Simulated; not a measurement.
The following input was run with an electronic-structure code.

```yaml
crystal:
  lattice:
    - [3.9692504589, 0.0, 0.0]
    - [0.0, 3.9692504589, 0.0]
    - [0.0, 0.0, 3.9692504589]
  atoms:
    - { symbol: Ti, position: [0.0, 0.0, 0.0] }
    - { symbol: Pd, position: [0.0, 0.5, 0.5] }
    - { symbol: Pd, position: [0.5, 0.0, 0.5] }
    - { symbol: Pd, position: [0.5, 0.5, 0.0] }
basis:
  ecutwfc: 500
kpoints:
  mp_grid: { grid: [12, 12, 12] }
hamiltonian:
  xc: r2scan
scf:
  occupations: { method: gaussian, width: 0.1 }
output:
  forces: true
  stress: true
  eigenvalues: true
```

Command:
```bash
dft run input.yaml --threads 1 --pin off --max-ram 2560MiB --backend cpu --events-out ev --progress --plain --runs-dir out
```

Method: DFT r2SCAN, scalar-relativistic, plane waves, PAW.

Abridged output (final results; tables in files aren't shown):

```
SCF 1 converged in 9 iterations: F = -23464.123688 eV  dr2 = 1.19e-8
SCF converged after 9 iterations
Free energy (F): -23464.123688 eV
Harris-Foulkes:  -23464.123688 eV  (|F-HF|=1.16e-10)
Internal energy: -23464.117298 eV  (E = F + TS)
E sigma→0 (E₀):  -23464.120493 eV
Entropy (-TS):   -0.006390 eV (-1.597 meV/atom)
Fermi energy:    18.319363 eV
--- Per-component energies (eV) ---
  E_band       = -710.551124
  E_kinetic    = 1812.513192
  E_local      = -6449.588201  (includes V_loc(G=0)·N_el)
  E_nonlocal   = 655.052485
  E_hartree    = 2630.530678
  E_xc         = -574.028240
  E_vxc        = -832.108219  (∫ρ·V_xc dr)
  E_paw        = -12369.912286  (= ΣΔE_a)
  E_vpaw       = -1218.899656  (= ΣTr[D̂ρ^β])
  E_aug_tail   = 0.000422  (compensation charges beyond the density's cutoff)
  E_vtau       = 61.417261  (kinetic-family band-sum trace: ∫τ·v_τ [+ j·A + Jᵃ·Aᵃ] dr)
  E_ewald      = -9167.075631
  E_core_change = -1.609717  (= ΣΔE_core)
  E_smearing   = -0.006390  (= −TS)
--- Forces (eV/Å), atoms counted from 1 ---
  atom   1  Ti     0.00000000     0.00000000     0.00000000
  atom   2  Pd     0.00000000     0.00000000     0.00000000
  atom   3  Pd     0.00000000     0.00000000     0.00000000
  atom   4  Pd     0.00000000     0.00000000     0.00000000
--- Stress (GPa, compression-positive) ---
       -9.949906       0.000000       0.000000
        0.000000      -9.949906       0.000000
        0.000000       0.000000      -9.949906
  P = ⅓ Tr σ = -9.9499 GPa (-99.499 kbar)
--- Band table (eV; the first three rows and the last of 84) ---
  k-point 0: bands = ["-69.0108", "-68.9658", "-68.9658", "-42.4603", "-33.9938", "-33.9938", "-33.9938", "-33.8935", "-33.8935", "-33.8935", "-33.7080", "-33.7080", "-33.7080", "-17.5914", "-17.5914", "-17.5914", "10.4860", "12.3820", "12.5118", "12.5118", "12.7775", "12.7775", "12.7775", "15.0601", "15.0601", "15.0601", "16.4541", "16.4541", "17.1221", "17.5956", "17.5956", "17.5956", "19.3887", "19.3887", "19.9013", "19.9013", "19.9013", "20.8367", "20.8367", "20.8367"]
  k-point 1: bands = ["-69.0101", "-68.9665", "-68.9658", "-42.4603", "-33.9917", "-33.9917", "-33.9906", "-33.8942", "-33.8942", "-33.8937", "-33.7115", "-33.7095", "-33.7095", "-17.5927", "-17.5916", "-17.5916", "10.5703", "12.4289", "12.5441", "12.5716", "12.8070", "12.8217", "12.8217", "15.0192", "15.0816", "15.0816", "16.4032", "16.4619", "17.0727", "17.4167", "17.4167", "17.5957", "19.2944", "19.3527", "19.6068", "19.6068", "19.8975", "20.5116", "21.3044", "21.3044"]
  k-point 2: bands = ["-69.0081", "-68.9685", "-68.9658", "-42.4604", "-33.9855", "-33.9855", "-33.9812", "-33.8961", "-33.8961", "-33.8943", "-33.7215", "-33.7137", "-33.7137", "-17.5963", "-17.5921", "-17.5921", "10.8181", "12.5630", "12.6346", "12.7453", "12.8936", "12.9534", "12.9534", "14.9017", "15.1395", "15.1395", "16.2571", "16.4811", "16.9278", "16.9662", "16.9662", "17.5961", "18.9005", "19.1927", "19.1927", "19.2545", "19.8747", "19.8874", "22.1722", "22.1722"]
  k-point 83: bands = ["-68.9806", "-68.9806", "-68.9806", "-42.4588", "-34.0177", "-34.0177", "-34.0177", "-33.9728", "-33.8111", "-33.8111", "-33.8111", "-33.6730", "-33.6730", "-17.6005", "-17.6005", "-17.6005", "12.3347", "12.6299", "12.6299", "12.6299", "14.4893", "14.4893", "14.4893", "15.1370", "15.1370", "15.1370", "15.4407", "15.4407", "17.2416", "17.2416", "17.2416", "18.3682", "18.3682", "18.3682", "18.8102", "19.1281", "19.1281", "19.1281", "19.6268", "19.6268"]
```

The run converged.

It took 22 s on 1 thread of Intel(R) Xeon(R) Platinum 8259CL CPU @ 2.50GHz (Skylake/Cascade Lake) (shared host), peak memory 0.71 GiB.